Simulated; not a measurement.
# SiS$_{2}$: enthalpy under pressure, worked through

The calculation used DFT r2SCAN, scalar-relativistic, plane waves, PAW. Settings: 500 eV cutoff, 6×6×6 k-mesh, Gaussian smearing of 0.02 eV, no spin polarisation.

Starting point, cell and atoms relaxed:

```xyz
6
Lattice="-2.7770 2.7770 4.3483 2.7770 -2.7770 4.3483 2.7770 2.7770 -4.3483" Properties=species:S:1:pos:R:3 pbc="T T T"
Si    0.0000    0.0000    0.0000
Si    0.0000    2.7770    2.1742
S     1.2091    1.3885    1.0871
S    -1.3885    1.5678    3.2612
S     1.5678    1.3885    5.4354
S     4.1654    1.2091   -1.0871
```

Cell and atoms were relaxed at each target pressure within the start's symmetry (I-42d), at zero temperature; other phases can be more stable under pressure. H = E + PV with P the target; E is the free energy at the smearing used, whose derivative the pressure is, per atom and counted from zero pressure. The mesh named is that at zero pressure; some other pressures ran on another.

```
P (GPa) V (Å³/atom) E − E0 (meV) H − H0 (meV)
      0       22.355           0.0           0.0
      2       21.013           7.9         270.2
      5       19.549          39.0         649.1
     10       17.989         109.7        1232.5
     20       16.226         269.5        2295.0
     40       14.253         627.0        4185.4
```

Question: Thermodynamics gives dH/dP = V along a relaxed path. Integrate V over P by the trapezoid rule and compare with the computed enthalpies.

Answer: With 1 eV/Å³ = 160.22 GPa, each step adds the mean volume times ΔP / 160.22:
| P (GPa) | ∫V dP (meV) | H − H0 (meV) | difference (meV) |
| --- | --- | --- | --- |
| 2 | 270.7 | 270.2 | 0.4 |
| 5 | 650.4 | 649.1 | 1.4 |
| 10 | 1236.2 | 1232.5 | 3.7 |
| 20 | 2303.9 | 2295.0 | 9.0 |
| 40 | 4206.3 | 4185.4 | 20.9 |

V(P) curves upward, so the trapezoid rule runs high; integrating a smooth curve through the same points (P as a polynomial of degree 4 in ln V) puts that excess at about 20.4 meV at 40 GPa, against the 20.9 meV found.

Question: At 40 GPa, how much of the enthalpy change is stored energy and how much is the PV term?

Answer: E rises by 627 meV/atom and PV is 40 × 14.253 / 160.22 = 3558 meV/atom, so PV makes 85 % of ΔH. So between rival structures at high pressure a small difference in volume can outweigh the difference in energy: 1 % of this volume is worth 35.6 meV/atom at this pressure.

Question: What bulk modulus do the lowest pressures give?

Answer: From the pressures that the runs reached, -2.00 GPa (24.311 Å³) and 2.00 GPa (21.013 Å³), B = −ΔP/Δln V = 4.00 / 0.1458 = 27 GPa, a mean over that range. Where layers or molecules are held by dispersion forces, this functional describes the zero-pressure volume and B poorly.

Question: The gap is 3.765 eV at -2.00 GPa and 3.216 eV at 2.00 GPa. What pressure coefficient and volume deformation potential follow?

Answer: dE_g/dP = -137.2 meV/GPa, and a_V = dE_g/d ln V = −B dE_g/dP = 3.76 eV. A gap that closes or barely moves under pressure is usual where the conduction edge lies away from the zone centre, has d character, or where the bands broaden faster than they shift. The band edges lie at other k points in the two runs, so this is a mean over different edges. Gaps are generalised Kohn–Sham gaps over the whole zone.

Time and hardware: 13 of the runs behind this (inputs of 6 atoms) took 42 s to 3.1 min of wall time each (median 63 s), on 1 to 2 threads of Arm Neoverse V1 or Arm Neoverse V2. Among them: r2SCAN cell relaxation, 63 s on 2 threads. Launch command of the longest: `dft run input.yaml --threads 1 --pin off --max-ram 2560MiB --backend cpu --events-out ev --progress --plain --runs-dir out`. The hosts were shared, so the times are rough. The program was a development build.
